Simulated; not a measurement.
BePd: moving Pd off its site

BePd, Pm-3m, a = 2.813 Å (as given, not relaxed at this level: -0.1 GPa). The structure is a COD entry; whether it is the stable form wasn't checked. The program: r2SCAN, PAW, 500 eV, Γ-centred 16×16×16 mesh on 2 atoms, Gaussian smearing 0.15 eV; no spin polarisation.

```yaml
crystal:
  lattice:
    - [2.81300, 0.00000, 0.00000]
    - [0.00000, 2.81300, 0.00000]
    - [0.00000, 0.00000, 2.81300]
  atoms:
    - { symbol: Be, position: [0.00000, 0.00000, 0.00000] }
    - { symbol: Pd, position: [0.50000, 0.50000, 0.50000] }
```

Atom 2 (Pd) moves by x along the unit vector (0.707, 0.707, 0.000), with its periodic images; all else is held. y is the free energy of the cell over the start, F the force along the path summed over the moved atoms. Symmetry makes y even in x.

```tsv
x (Å)	y (meV)	F (eV/Å)
-0.3000	205.6	1.47
-0.1500	48.5	0.66
0.0000	0.0	0.00
0.0375	3.0	-0.16
0.0750	12.0	-0.32
0.1125	27.1	-0.49
0.1875	?	?
0.2250	111.9	-1.04
0.2625	154.7	-1.25
```

Problem. Fit y = c2 x² + c4 x⁴ to the energies of the other rows, give the force constant, and predict energy and force of the missing row.

Solution. Least squares on the rows shown. y = 2115.2 x² + 1881.3 x⁴. The force constant is 2 c2 = 4.23 eV/Å² (for all images moving together, not for a lone atom). With two atoms in a cubic cell this is the optical mode at Γ (in a metal it hangs on mesh and smearing): ω = 521.5 √(2 c2/μ) = 372 cm⁻¹ for μ = 8.31 u. The force −dy/dx at the missing row is -0.84 eV/Å (computed -0.84). At x = 0.1875 the fit asked for gives 76.7 meV. The run gave 76.7 meV, the same to the digits shown.

Run times: 9 of the runs behind this (r2SCAN single point; inputs of 2 atoms) took 7.8 to 60 s of wall time each (median 44 s), on one thread of Arm Neoverse V1 or Arm Neoverse V2. Launch command: `dft run input.yaml --threads 1 --pin off --max-ram 2560MiB --backend cpu --events-out ev --progress --plain --runs-dir out`. The hosts were shared, so the times are rough. The program was a development build.
